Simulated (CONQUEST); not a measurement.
CsCaF3 under changes of volume

One of the cells (18.476 Å³/atom); the others are scaled copies at fixed shape and fractional positions:

```
Cs Ca F
1.0
     4.52053    0.00000    0.00000
     0.00000    4.52053    0.00000
     0.00000    0.00000    4.52053
Cs Ca F
1 1 3
Direct
  0.00000 0.00000 0.00000
  0.50000 0.50000 0.50000
  0.00000 0.50000 0.50000
  0.50000 0.00000 0.50000
  0.50000 0.50000 0.00000
```

The cell comes from a database or a generator and needn't be the stable form of this composition.

```yaml
Program: CONQUEST 1.3
Functional: LDA
Potentials_or_basis: PseudoDojo NC PBE, DZP, grid of 48 × 48 × 48 points
k_mesh: 6 × 6 × 6
Occupations: fermi-dirac, width 0.05 eV
Spin: no spin polarisation
```

```tsv
volume (Å³/atom)	energy over the lowest point (meV/atom)	pressure (GPa)	gap on the mesh (eV)
17.367	0.00	-0.8	7.12
17.737	4.15	-2.6	6.99
18.106	11.48	-3.4	6.84
18.476	20.10	-4.0	6.70
18.845	30.50	-5.2	6.56
19.215	43.22	-5.8	6.43
19.584	?	?	?
```

Q: What does the run at 19.584 Å³/atom give?

A: Energy over the lowest point 57.40 meV/atom; pressure -6.4 GPa; gap on the mesh 6.31 eV.

Worked out: A Birch-Murnaghan fit of order 3 (a polynomial in V^(-2/3)) to the other rows has its minimum at 16.90 Å³/atom, just outside them, with B0 = V·E''(V) = 55 GPa and B' = 3.2. It gives 57.07 meV/atom at 19.584 Å³/atom, against the run's 57.40, and -dE/dV = -6.4 GPa, against -6.4. A straight line through the other rows of the gap, of slope -6.9 eV per unit of ln V, extrapolates to 6.30 eV, against the run's 6.31.

Energies are extrapolated to zero smearing.

Caveats: the potentials were made for another functional, which shifts forces and pressure; spin-orbit coupling is left out, which moves the levels of the heavy elements; the basis of atomic orbitals isn't converged, which shifts pressures, moduli and gaps.

A mesh can miss the band edges.

Timing: 7 timed runs behind this (LDA equation of state) took 2.2 to 2.4 min of wall time each (median 2.3 min), on one thread of Intel Xeon 6975P-C (Granite Rapids). Launch command: `OMP_NUM_THREADS=1 Conquest`. The hosts were shared, so the times are rough.
